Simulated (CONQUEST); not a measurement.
# NiH2O2 (P-3m1) in CONQUEST: reference runs

How does NiH2O2 come out in PBE? The cell is run as given and disturbed.

Program: CONQUEST 1.3. These are calculated values, not measurements. Logs are shortened: lines on timing, memory, paths and dates and some standing lists are left out, and cuts for length are marked.

### Step 1. Starting point

Symmetry: P-3m1, No. 164, trigonal system. Conventional cell: a = 3.127 Å, b = 3.127 Å, c = 4.606 Å, α = 90.00°, β = 90.00°, γ = 120.00°. Around Ni (site symmetry -3m) lie 6 O at 2.06 Å. O (site symmetry 3m) has 1 H at 1.10 Å as nearest neighbours. H (site symmetry 3m) has 1 O at 1.10 Å as nearest neighbours.

### Step 2. Single point, PBE, collinear spin, ferromagnetic start

Contents of Conquest_input:

```
IO.Title NiH2O2
IO.Coordinates coords.dat
IO.FractionalAtomicCoords T
IO.Iprint 2
IO.Iprint_init 1
General.NumberOfSpecies 3
General.PseudopotentialType hamann
AtomMove.TypeOfRun static
AtomMove.FullStress T
Grid.GridCutoff 150
DM.SolutionMethod diagon
Diag.MPMesh T
Diag.GammaCentred T
Diag.MPMeshX 9
Diag.MPMeshY 6
Diag.MPMeshZ 5
Diag.kT 0.00183747
minE.SCTolerance 1e-6
SC.MaxIters 100
IO.AtomChargeOutput T
Spin.SpinPolarised T
Spin.FixSpin F
SC.LinearMixingFactor 0.3
SC.MaxPulay 8
IO.DumpChargeDensity T
IO.DumpESPot T
%block ChemicalSpeciesLabel
1 58.690 Ni
2 16.000 O
3 1.010 H
%endblock
%block Ni
Atom.SpinNeUp 9.5000
Atom.SpinNeDn 8.5000
%endblock
%block O
Atom.SpinNeUp 3.0000
Atom.SpinNeDn 3.0000
%endblock
%block H
Atom.SpinNeUp 0.5000
Atom.SpinNeDn 0.5000
%endblock
```

Contents of coords.dat:

```
    5.9087956465     0.0000000000     0.0000000000
    0.0000000000     8.7040785300     0.0000000000
    0.0000000000     0.0000000000    10.2343342710
10
  0.0000000000   0.0000000000   0.0000000000 1 T T T
  0.5000000000   0.0000000000   0.5000000000 1 T T T
  0.0000000000   0.7847000000   0.3333333330 2 T T T
  0.5000000000   0.7847000000   0.8333333330 2 T T T
  0.0000000000   0.2153000000   0.6666666670 2 T T T
  0.5000000000   0.2153000000   0.1666666670 2 T T T
  0.0000000000   0.5463000000   0.3333333330 3 T T T
  0.5000000000   0.5463000000   0.8333333330 3 T T T
  0.0000000000   0.4537000000   0.6666666670 3 T T T
  0.5000000000   0.4537000000   0.1666666670 3 T T T
```

Potentials or basis: PseudoDojo NC PBE, DZP, grid cutoff 150 Ha.

On the command line:

```sh
$ OMP_NUM_THREADS=1 Conquest
```

Output:

```text
Simulation cell dimensions:     5.9088 a0 x     8.7041 a0 x    10.2343 a0

      Atomic coordinates (a0)
         Atom         X         Y         Z  Species
            1    0.0000    0.0000    0.0000        1
            2    2.9544    0.0000    5.1172        1
            3    0.0000    6.8301    3.4114        2
            4    2.9544    6.8301    8.5286        2
            5    0.0000    1.8740    6.8229        2
            6    2.9544    1.8740    1.7057        2
            7    0.0000    4.7550    3.4114        3
            8    2.9544    4.7550    8.5286        3
            9    0.0000    3.9490    6.8229        3
           10    2.9544    3.9490    1.7057        3

         Monkhorst-Pack mesh:   9 x   6 x   5 gamma-centred
        This calculation includes non-local pseudopotentials,
         with a maximum core radius of      6.72726398

    Job title: NiH2O2
    Job to be run: static calculation

    Ground state search:
      Support functions represented with PAO basis
      1:1 PAO to SF mapping
      Spin-polarised electrons; population difference free
      Solving for the K matrix using diagonalisation
      Using Fermi-Dirac smearing

    Integration grid size:     36 x   48 x   60

    Integration grid spacing:  0.164 a0 x 0.181 a0 x 0.171 a0

    Number of species:  3
    --------------------------------------------------------
    |   #  mass (au)  Charge (e)  SF Rad (a0)  NSF  Label  |
    --------------------------------------------------------
    |   1     58.690      18.000        6.891   19  Ni     |
    |   2     16.000       6.000        5.259   13  O      |
    |   3      1.010       1.000        7.072    5  H      |
    --------------------------------------------------------
          SCF tolerance:                 0.00000100
          SCF iterations:               100

    The functional used will be GGA PBE96

           radial cut-off to be used is taken to be max PAO cut-off radius for this species:    6.620075

           greatest ang. mom. for making density from PAOs:  2

           radial cut-off to be used is taken to be max PAO cut-off radius for this species:    4.914330

           greatest ang. mom. for making density from PAOs:  2

           radial cut-off to be used is taken to be max PAO cut-off radius for this species:    6.727264

           greatest ang. mom. for making density from PAOs:  1
    Minimum blocs/proc is     1620. Maximum blocs/proc is     1620
    set_atom_dens: In set_atomic_density, electrons (spin=1):      33.000000000000
    set_atom_dens: In set_atomic_density, electrons (spin=2):      31.000000000000
 matrix_size & matrix_size_padH =          110         110

    Screened ion int: energy:    -336.724722418429 Ha

    new_SC_potl: Starting.  Tolerance:  0.10000E-05

    PulayMixSC: Starting Pulay mixing, A_up =  0.300 A_dn =  0.300
    PulayMixSC: Spin populations are to be relaxed.
          Harris-Foulkes Energy            :      -403.993834557961179 Ha
          GroundState Energy (E-(1/2)TS)   :      -403.994825243756623 Ha
          Free Energy (E-TS)               :      -403.995815929552066 Ha
          DFT Total Energy                 :      -403.803290314149365 Ha
          Total number of electrons        :        63.999999999998693
          Number of electrons spin up      :        32.999999999998892
          Number of electrons spin down    :        30.999999999999801
          Spin polarisation (NeUP - NeDN)  :         1.999999999999091
    PulayMixSC: Pulay iteration     1 residual:              0.80832E-02
          Harris-Foulkes Energy            :      -403.931717822979181 Ha
          GroundState Energy (E-(1/2)TS)   :      -403.932196061821173 Ha
          Free Energy (E-TS)               :      -403.932674300663109 Ha
          DFT Total Energy                 :      -403.942998405326762 Ha
          Total number of electrons        :        64.000002827731038
          Number of electrons spin up      :        33.213011554628686
          Number of electrons spin down    :        30.786991273102352
          Spin polarisation (NeUP - NeDN)  :         2.426020281526334
    PulayMixSC: Pulay iteration     2 residual:              0.55763E-02
          Harris-Foulkes Energy            :      -403.947287660006282 Ha
          GroundState Energy (E-(1/2)TS)   :      -403.947300388180508 Ha
          Free Energy (E-TS)               :      -403.947313116354735 Ha
          DFT Total Energy                 :      -403.952643804749925 Ha
          Total number of electrons        :        64.000006008901167
          Number of electrons spin up      :        33.565393424505061
          Number of electrons spin down    :        30.434612584396103
          Spin polarisation (NeUP - NeDN)  :         3.130780840108958
    PulayMixSC: Pulay iteration     3 residual:              0.33933E-02
          Harris-Foulkes Energy            :      -403.956579422713048 Ha
          GroundState Energy (E-(1/2)TS)   :      -403.956579479307152 Ha
          Free Energy (E-TS)               :      -403.956579535901312 Ha
          DFT Total Energy                 :      -403.953935005254323 Ha
          Total number of electrons        :        64.000008739865777
          Number of electrons spin up      :        34.002621164045969
          Number of electrons spin down    :        29.997387575819804
          Spin polarisation (NeUP - NeDN)  :         4.005233588226165
    PulayMixSC: Pulay iteration     4 residual:              0.48009E-03
          Harris-Foulkes Energy            :      -403.955773252255824 Ha
          GroundState Energy (E-(1/2)TS)   :      -403.955773272481508 Ha
          Free Energy (E-TS)               :      -403.955773292707192 Ha
          DFT Total Energy                 :      -403.955698414827680 Ha
          Total number of electrons        :        64.000008831253325
          Number of electrons spin up      :        33.993368137395628
          Number of electrons spin down    :        30.006640693857705
          Spin polarisation (NeUP - NeDN)  :         3.986727443537923
    PulayMixSC: Pulay iteration     5 residual:              0.23853E-03
          Harris-Foulkes Energy            :      -403.955763298940440 Ha
          GroundState Energy (E-(1/2)TS)   :      -403.955763308896167 Ha
          Free Energy (E-TS)               :      -403.955763318851893 Ha
          DFT Total Energy                 :      -403.955746289516242 Ha
          Total number of electrons        :        64.000008397335264
          Number of electrons spin up      :        34.002306607623460
          Number of electrons spin down    :        29.997701789711801
          Spin polarisation (NeUP - NeDN)  :         4.004604817911659
    PulayMixSC: Pulay iteration     6 residual:              0.86382E-04
          Harris-Foulkes Energy            :      -403.955766176965597 Ha
          GroundState Energy (E-(1/2)TS)   :      -403.955766186658991 Ha
          Free Energy (E-TS)               :      -403.955766196352386 Ha
          DFT Total Energy                 :      -403.955747528944244 Ha
          Total number of electrons        :        64.000009094729165
          Number of electrons spin up      :        34.000686373060169
          Number of electrons spin down    :        29.999322721669003
          Spin polarisation (NeUP - NeDN)  :         4.001363651391166
    PulayMixSC: Pulay iteration     7 residual:              0.35602E-04
          Harris-Foulkes Energy            :      -403.955761352172829 Ha
          GroundState Energy (E-(1/2)TS)   :      -403.955761361139196 Ha
          Free Energy (E-TS)               :      -403.955761370105563 Ha
          DFT Total Energy                 :      -403.955761302275846 Ha
          Total number of electrons        :        64.000009200310899
          Number of electrons spin up      :        34.001455396405568
          Number of electrons spin down    :        29.998553803905338
          Spin polarisation (NeUP - NeDN)  :         4.002901592500230
    PulayMixSC: Pulay iteration     8 residual:              0.15810E-04
          Harris-Foulkes Energy            :      -403.955761469190975 Ha
          GroundState Energy (E-(1/2)TS)   :      -403.955761478504826 Ha
          Free Energy (E-TS)               :      -403.955761487818677 Ha
          DFT Total Energy                 :      -403.955761191023043 Ha
          Total number of electrons        :        64.000009090099411
          Number of electrons spin up      :        33.999451120052917
          Number of electrons spin down    :        30.000557970046501
          Spin polarisation (NeUP - NeDN)  :         3.998893150006417
    PulayMixSC: Pulay iteration     9 residual:              0.11277E-04
          Harris-Foulkes Energy            :      -403.955761498395702 Ha
          GroundState Energy (E-(1/2)TS)   :      -403.955761507589159 Ha
          Free Energy (E-TS)               :      -403.955761516782559 Ha
          DFT Total Energy                 :      -403.955761502251846 Ha
          Total number of electrons        :        64.000009138827664
          Number of electrons spin up      :        33.999931628229305
          Number of electrons spin down    :        30.000077510598366
          Spin polarisation (NeUP - NeDN)  :         3.999854117630939
    PulayMixSC: Pulay iteration    10 residual:              0.19507E-05
          Harris-Foulkes Energy            :      -403.955761508694934 Ha
          GroundState Energy (E-(1/2)TS)   :      -403.955761517885435 Ha
          Free Energy (E-TS)               :      -403.955761527075879 Ha
          DFT Total Energy                 :      -403.955761502519238 Ha
          Total number of electrons        :        64.000009142440305
          Number of electrons spin up      :        33.999980287099994
          Number of electrons spin down    :        30.000028855340307
          Spin polarisation (NeUP - NeDN)  :         3.999951431759687
    PulayMixSC: Pulay iteration    11 residual:              0.73679E-06
    PulayMixSC: Reached SCF tolerance of  0.73679E-06 after     11 iterations
      | Number of electrons (u/d)=        33.999980       30.000029
      |* band energy as 2Tr[K.H] =       -67.841093964371112 Ha
      |  screened ion-ion energy =      -336.724722418428541 Ha
      |  Ha correction           =        -3.273777771554866 Ha
      |  XC correction           =         3.883839312037292 Ha
      | GS Energy as E-(1/2)TS   =      -403.955761517885435 Ha
      | Free Energy as E-TS      =      -403.955761527075879 Ha
      |* Harris-Foulkes energy   =      -403.955761508694934 Ha
      |* DFT total energy        =      -403.955761502519238 Ha
      |  estimated accuracy      =        -0.000000006175696 Ha

    force: Forces on atoms (Ha/a0)
    force:  Atom   X              Y              Z
    force:     1  -0.0000000000   0.0000000000   0.0000000000
    force:     2  -0.0000000000  -0.0000000000  -0.0000000000
    force:     3  -0.0000000000  -0.0737559869  -0.0001340943
    force:     4  -0.0000000000  -0.0737559869  -0.0001340943
    force:     5  -0.0000000000   0.0737559869   0.0001340943
    force:     6  -0.0000000000   0.0737559869   0.0001340943
    force:     7  -0.0000000000   0.0639760198   0.0000024439
    force:     8  -0.0000000000   0.0639760198   0.0000024439
    force:     9   0.0000000000  -0.0639760198  -0.0000024439
    force:    10  -0.0000000000  -0.0639760198  -0.0000024439

    force: Maximum force :        0.07375599(Ha/a0) on atom         4 in y direction
    force: Force Residual:        0.06175077 Ha/a0
    force: Total stress:         -5.97072468     0.00000000     0.00000000 GPa
                             0.00000000    28.35522644    -0.05145571
                             0.00000000    -0.05145565    -5.83551554
    force: Average pressure:     -5.51632874 GPa

    force: Finished force
    get_E_and_F: Change in energy during last step of electronic optimisation: -0.10299E-07

    BIBLIOGRAPHY: Please consider citing the following references in the conquest.bib file

    CONQUEST:         Bowler2002pt, Miyazaki2004, Nakata2020
    Basis:            Bowler2019
    DM:               Bowler:2006xr
    Pseudopotentials: Hamann2013, Bowler2019
    XC functional:    Perdew1996
```

It took 4.2 min on 1 thread of AMD EPYC 9R45 (Zen 5), shared host; peak memory 1.2 GiB.

What came out:

```yaml
Free_energy: -10992.1963 eV
Pressure: -5.5 GPa
Largest_force: 3.793 eV/Å
Band_gap_on_the_k_mesh: 0.97 eV
Net_moment: 4.00 μB per cell
Site_moments: Ni +1.60; O +0.19; H +0.01 μB
Mulliken_charges: Ni +0.91; O -0.55; H +0.09 e
```

Forces in eV/Å, atoms in the order of the input:
```
Ni   0.000  0.000  0.000
Ni   0.000  0.000  0.000
O    0.000 -3.793 -0.007
O    0.000 -3.793 -0.007
O    0.000  3.793  0.007
O    0.000  3.793  0.007
H    0.000  3.290  0.000
H    0.000  3.290  0.000
H    0.000 -3.290  0.000
H    0.000 -3.290  0.000
```

Stress tensor (GPa, compression positive):
```
  5.97   0.00   0.00
  0.00 -28.36   0.05
  0.00   0.05   5.84
```

Caveat: Mulliken charges move with the basis; the box holds several primitive cells, so bands are folded and the points are those of the box's own zone; moments can come out somewhat high in this basis; an odd mesh through Γ misses points on the zone boundary, where band edges often lie; the basis of atomic orbitals isn't converged, which shifts pressures, moduli and gaps; forces of over 1 eV/Å show positions far from the minimum, so gaps and moduli don't describe the material at rest.

### Step 3. Single point, PBE, collinear spin, ferromagnetic start (atoms moved at random, drawn with an rms of 0.05 Å)

Conquest_input, as its differences from that of step 2:

```diff
@@ -24,4 +24,2 @@
 SC.MaxPulay 8
-IO.DumpChargeDensity T
-IO.DumpESPot T
 %block ChemicalSpeciesLabel
```

Contents of coords.dat:

```
    5.9087956465     0.0000000000     0.0000000000
    0.0000000000     8.7040785300     0.0000000000
    0.0000000000     0.0000000000    10.2343342710
10
  0.0106835000   0.0061990000   0.0067985000 1 T T T
  0.5106835000   0.0061990000   0.5067985000 1 T T T
  0.4983375000   0.7764960000   0.8347165000 2 T T T
  0.9983375000   0.7764960000   0.3347165000 2 T T T
  0.0048035000   0.2083430000   0.6719125000 2 T T T
  0.5048035000   0.2083430000   0.1719125000 2 T T T
  0.0032540000   0.5567480000   0.3266740000 3 T T T
  0.5032540000   0.5567480000   0.8266740000 3 T T T
  0.4932265000   0.4452100000   0.1705885000 3 T T T
  0.9932265000   0.4452100000   0.6705885000 3 T T T
```

Potentials or basis: PseudoDojo NC PBE, DZP, grid cutoff 150 Ha.

On the command line:

```sh
$ OMP_NUM_THREADS=1 Conquest
```

Run time: 4.2 min. Hardware: 1 thread of AMD EPYC 9R45 (Zen 5), shared host; peak memory 1.2 GiB.

The run converged. Its results:

| Item | Value |
| --- | --- |
| Free energy | -10992.5829 eV |
| Pressure | -2.0 GPa |
| Largest force | 3.935 eV/Å |
| Band gap on the k mesh | 1.03 eV |
| Net moment | 4.00 μB per cell |
| Site moments | Ni +1.60; O +0.18, +0.20; H +0.01 μB |
| Mulliken charges | Ni +0.91; O -0.47, -0.56; H +0.01, +0.10 e |

Forces on the atoms (eV/Å):
```
Ni  -0.305 -0.673 -0.185
Ni  -0.305 -0.673 -0.185
O    0.222 -1.310  0.052
O    0.222 -1.310  0.052
O   -0.031  3.935  0.062
O   -0.031  3.935  0.062
H   -0.077  1.223  0.126
H   -0.077  1.223  0.126
H    0.176 -3.118 -0.020
H    0.176 -3.118 -0.020
```

Stress tensor (GPa, compression positive):
```
  5.94   0.69  -0.14
  0.69 -17.63  -0.61
 -0.14  -0.61   5.84
```

Levels at points of the mesh, in eV from the valence-band top:
Spin up:
```tsv
k point	band 32	band 33	band 34	band 35	band 36	band 37
(0.00, 0.00, 0.00)	-0.17	-0.16	-0.11	1.50	5.21	5.98
(0.00, 0.50, 0.00)	-0.38	-0.04	0.00	3.70	5.36	5.89
```
Spin down:
```
           k point  band 26  band 27  band 28  band 29  band 30  band 31  band 32  band 33  band 34  band 35
(0.00, 0.00, 0.00)    -0.72    -0.71    -0.61    -0.48    -0.45     1.37     1.69     1.94     2.00     2.00
(0.00, 0.50, 0.00)    -0.74    -0.73    -0.67    -0.48    -0.45     1.35     1.86     2.05     2.10     3.86
```

Caveat: Mulliken charges move with the basis; the box holds several primitive cells, so bands are folded and the points are those of the box's own zone; moments can come out somewhat high in this basis; an odd mesh through Γ misses points on the zone boundary, where band edges often lie; the basis of atomic orbitals isn't converged, which shifts pressures, moduli and gaps.
